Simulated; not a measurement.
# Structures of TiNi: which is lowest?

Plane-wave DFT with scalar-relativistic PAW potentials, cutoff 420 eV, Γ-centred meshes chosen by cell and gap, Gaussian smearing with energies taken to zero width. Every cell was relaxed (cell and atoms) in a run of its own, within the symmetry of its start. Functional: PBEsol.

Relaxed structures (starts from databases or built by putting these elements on another compound's sites):
A. P2_1/m, 4 atoms in the computed cell, a = 2.892 Å, b = 3.979 Å, c = 4.717 Å, β = 102.0°; sites (symmetry × multiplicity) Ti m × 2, Ni m × 2; start: database
B. P4/mmm, 2 atoms in the computed cell, a = 2.992 Å, c = 2.925 Å; sites (symmetry × multiplicity) Ti 4/mmm × 1, Ni 4/mmm × 1; start: database

Task: Rank them by energy. Could pressure change the order?

Result:
```tsv
structure	group	E − E(lowest) (meV/atom)	V (Å³/atom)	gap on mesh (eV)
A	P2_1/m	0.0	13.27	0.00
B	P4/mmm	49	13.10	0.00
```

A is lowest, 49 meV/atom under B. The two lowest differ in volume by under 3 %, too little for a first-order estimate of what pressure does to that pair (other pairs aren't weighed here); with rigid cells even 3 % in favour of the higher one would need about 20 GPa. Other structures may lie lower than all of these, and vibrations aren't counted.

Spin polarisation was left out, and a magnetic state may lie lower.

Of two timed runs behind this (PBEsol cell relaxation; inputs of 2 to 4 atoms), the shorter needed 29 s of wall time and the longer 6.5 min, on one thread of Intel Xeon Platinum 8259CL (Skylake/Cascade Lake), where recorded. Launch command: `dft run input.yaml --threads 1 --pin off --max-ram 2560MiB --backend cpu --events-out ev --progress --plain --runs-dir out`. Some hosts were shared, and the program was a development build.
